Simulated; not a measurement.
Runs of the program on P. The structure is orthorhombic, space group Cmce (No. 64). The conventional cell has a = 3.295 Å, b = 10.930 Å, c = 4.544 Å, α = 90.00°, β = 90.00°, γ = 90.00°. P (site symmetry m) is surrounded by 3 P at 2.20 to 2.25 Å.

```csv
level,gap on the mesh (eV),pressure (GPa),relaxed volume (Å³/atom)
PBEsol+D3(BJ)-ATM,none,0.0,15.96
PBEsol,none,0.0,17.87
PBEsol+D3(BJ),none,0.0,(a)
PBEsol+D4,none,0.0,16.20
```

Alike in all rows: task relaxation of cell and atoms; potentials or basis built-in PAW; no spin polarisation; cell relaxed; k mesh 8 × 8 × 6; cutoff (eV) 420; smearing fermi-dirac 0.05 eV.

Fill in the values left out.

(a) 15.78.

Caveats: the plane-wave basis is chosen anew once the cell has moved, so the energies of steps on either side of that aren't comparable; the PAW data sets come from PBE, with cores solved anew for the run's functional, which leaves a small shift of forces and pressure; the volume moved by over 15 % (some runs); pairwise dispersion overbinds metals, which lowers pressure and volume (some runs).

A gap of «none» marks a metal or a gap under the smearing width.

Timing: 4 timed runs behind this (inputs of 4 atoms) took 9.1 to 13 s of wall time each, on 2 threads of AMD EPYC 9R45 (Zen 5). Among them: PBEsol cell relaxation, 9.1 s; PBEsol+D4 cell relaxation, 10 s; PBEsol+D3(BJ) cell relaxation, 12 s. Each time covers all that its run computed. The hosts were shared, and the program was a development build.
